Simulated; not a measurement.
Settings compared: K₂MnS₂

Run with:

```bash
dft run input.yaml --threads 1 --pin off --max-ram 2560MiB --backend cpu --events-out ev --progress --plain --runs-dir out
```

Input:

```yaml
crystal:
  lattice:
    - [0.0, 0.0, 6.189178]
    - [6.943419, 0.0, 0.0]
    - [3.471709, 6.328407, -3.094589]
  atoms:
    - { symbol: Mn, position: [0.25, 0.0, 0.0] }
    - { symbol: Mn, position: [0.75, 0.0, 0.0] }
    - { symbol: S, position: [0.8965, 0.2988, 0.793] }
    - { symbol: S, position: [0.1035, 0.7012, 0.207] }
    - { symbol: S, position: [0.6035, 0.0918, 0.207] }
    - { symbol: S, position: [0.3965, 0.9082, 0.793] }
    - { symbol: K, position: [0.1478, 0.1972, 0.2956] }
    - { symbol: K, position: [0.8522, 0.8028, 0.7044] }
    - { symbol: K, position: [0.3522, 0.4928, 0.7044] }
    - { symbol: K, position: [0.6478, 0.5072, 0.2956] }
  symmetry: { tolerance: 0.0003 }
kpoints:
  mp_grid: { grid: [3, 3, 3], shift: [0, 0, 0] }
magnetization:
  spin_polarized: false
scf:
  occupations: { method: fermi_dirac }
hamiltonian:
  pseudopotentials: { kind: paw }
  xc: pbe
basis:
  ecutwfc: 420
output:
  forces: true
  stress: true
  eigenvalues: true
```

Origin of the cell: a database entry, scaled a little.

The smearing width isn't typed, so it takes its default of 0.1 eV.

Output of this run (shortened):

```
SCF iter   1: F=—  HF=-17563.225021 eV  Δρ=8.10e-4  dr2=6.22e-4
SCF iter   2: F=—  HF=-17563.228715 eV  Δρ=1.41e-3  dr2=2.30e-3
SCF iter   3: F=—  HF=-17563.228379 eV  Δρ=6.00e-4  dr2=6.38e-4
SCF iter   4: F=—  HF=-17563.228319 eV  Δρ=3.25e-4  dr2=2.53e-4
SCF iter   5: F=—  HF=-17563.228328 eV  Δρ=3.65e-4  dr2=2.03e-4
SCF iter   6: F=—  HF=-17563.228301 eV  Δρ=9.58e-5  dr2=2.57e-5
SCF iter   7: F=—  HF=-17563.228204 eV  Δρ=2.17e-5  dr2=9.93e-7
SCF iter   8: F=-17563.228204 eV  HF=-17563.228204 eV  Δρ=5.58e-6  dr2=7.07e-8
SCF 1 converged in 8 iterations: F = -17563.228204 eV  dr2 = 7.07e-8
SCF converged after 8 iterations
Free energy (F): -17563.228204 eV
Harris-Foulkes:  -17563.228204 eV  (|F-HF|=1.29e-9)
Internal energy: -17562.835170 eV  (E = F + TS)
E sigma→0 (E₀):  -17563.031687 eV
Entropy (-TS):   -0.393035 eV (-39.303 meV/atom)
Fermi energy:    5.943196 eV
--- Per-component energies (eV) ---
  E_band       = -1144.977203
  E_kinetic    = 2048.441688
  E_local      = -9547.579203  (includes V_loc(G=0)·N_el)
  E_nonlocal   = 652.929519
  E_hartree    = 3868.157944
  E_xc         = -1152.466711
  E_vxc        = -1294.874792  (∫ρ·V_xc dr)
  E_paw        = -8132.178501  (= ΣΔE_a)
  E_vpaw       = -740.224668  (= ΣTr[D̂ρ^β])
  E_aug_tail   = -0.000026  (compensation charges beyond the density's cutoff)
  E_ewald      = -5300.139880
  E_smearing   = -0.393035  (= −TS)
  Σ components = -17563.228204   (vs F -17563.228204, Δ=0.00e0)
--- Forces (eV/Å), atoms counted from 1 ---
  atom   1  Mn     0.000000     0.000000     0.000000
  atom   2  Mn     0.000000    -0.000000     0.000000
  atom   3  S     -1.304390     1.260899     0.000000
[… 2 lines left out …]
  atom   6  S      1.304390     1.260899     0.000000
  atom   7  K     -0.088749    -0.090980     0.000000
  atom   8  K      0.088749     0.090980     0.000000
  atom   9  K     -0.088749     0.090980     0.000000
  atom  10  K      0.088749    -0.090980     0.000000
  max |Σ_I F_I| component: 4.88e-19 eV/Å
--- Stress (GPa, compression-positive) ---
       -3.976245      -0.000000      -0.000000
       -0.000000      -3.705812       0.000000
        0.000000       0.000000      -8.022084
  P = ⅓ Tr σ = -5.2347 GPa (-52.347 kbar)
```

The same input was run again with these changes:

1. `basis.ecutwfc` 420 → "200 eV"; `crystal.symmetry` { tolerance: 0.0003 } → { detect: false }
2. `kpoints.mp_grid.grid` [3, 3, 3] → [2, 2, 2]; `scf.algorithm` default → density_mixing; `basis.ecutrho_ratio` default → 9
3. `scf.mixing.preconditioner` default → ldos; `scf.initial_density.chi_scale` default → 0.1
4. `magnetization` { spin_polarized: false } → { spin_polarized: true, spin_orbit: true }; `hamiltonian.pseudopotentials` { kind: paw } → { kind: nc }; `scf.max_iter` default → 80; typed moments: none

```json
{"run": "base", "end": "converged", "SCF iterations": "8", "P (GPa)": "-5.23", "max force component (eV/Å)": "1.304", "gap on mesh (eV)": "–", "moment (μB)": "–", "ΔE(σ→0) (meV/atom)": "0"}
{"run": "1", "end": "converged", "SCF iterations": "13", "P (GPa)": "-5.45", "max force component (eV/Å)": "1.098", "gap on mesh (eV)": "–", "moment (μB)": "–", "ΔE(σ→0) (meV/atom)": "2229.72"}
{"run": "2", "end": "converged", "SCF iterations": "9", "P (GPa)": "-5.22", "max force component (eV/Å)": "1.289", "gap on mesh (eV)": "none", "moment (μB)": "–", "ΔE(σ→0) (meV/atom)": "1.75"}
{"run": "3", "end": "converged", "SCF iterations": "12", "P (GPa)": "-5.23", "max force component (eV/Å)": "1.304", "gap on mesh (eV)": "–", "moment (μB)": "–", "ΔE(σ→0) (meV/atom)": "0.00"}
{"run": "4", "end": "input refused", "SCF iterations": "0", "P (GPa)": "–", "max force component (eV/Å)": "–", "gap on mesh (eV)": "–", "moment (μB)": "–", "ΔE(σ→0) (meV/atom)": "–"}
```

Energies are compared only where functional, datasets, charge and starting cell are the same.

Not properties of the system: run 1 (too coarse or loose: `basis.ecutwfc` = "200 eV").

Caveats of the base run: no spin polarisation, so a magnetic state may lie lower; the k mesh is coarse if the cell is a metal.

Run 1: the cutoff lies below the datasets' advice.

Time of the base run: 6.8 s on 1 thread of Intel(R) Xeon(R) Platinum 8375C CPU @ 2.90GHz (Ice Lake), with other jobs on the host, peak memory 0.57 GiB, from the program's own first density.
